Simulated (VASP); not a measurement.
**HfCo: equation of state with PBE**

The system is HfCo.

```
Hf Co
1.0
     3.16400    0.00000    0.00000
     0.00000    3.16400    0.00000
     0.00000    0.00000    3.16400
Hf Co
1 1
Direct
  0.50000 0.50000 0.50000
  0.00000 0.00000 0.00000
```

```yaml
Program: VASP 6.6.1
Task: equation of state
Functional: PBE
Potentials_or_basis: VASP PAW PBE potentials, release 64 (Hf_pv, Co)
Cutoff: 520 eV
k_mesh: 8 × 8 × 8
Occupations: fermi-dirac, width 0.05 eV
Spin: collinear spin, ferromagnetic start
Starting_moments: "[0.0, 2.0] μB"
Further_INCAR_settings: ALGO = Normal; EDIFF = 1e-07; NBANDS = 20
```

```json
{"Equilibrium volume": "15.56 Å³/atom", "Bulk modulus": "165 GPa", "Pressure derivative of the bulk modulus": "3.8"}
```

Energy against volume, from the lowest point:
```csv
volume (Å³/atom),energy (meV/atom)
14.887,16.18
15.204,4.36
15.520,0.00
15.837,2.38
16.154,10.84
16.471,24.88
```

All runs of the series together: 3.5 min on 1 thread of Intel(R) Xeon(R) Platinum 8559C (Emerald Rapids) (shared host).

Caveat: the fit is doubtful: noisy points or a state that changes with volume. Spin-orbit coupling is left out, which matters for the levels of Hf.
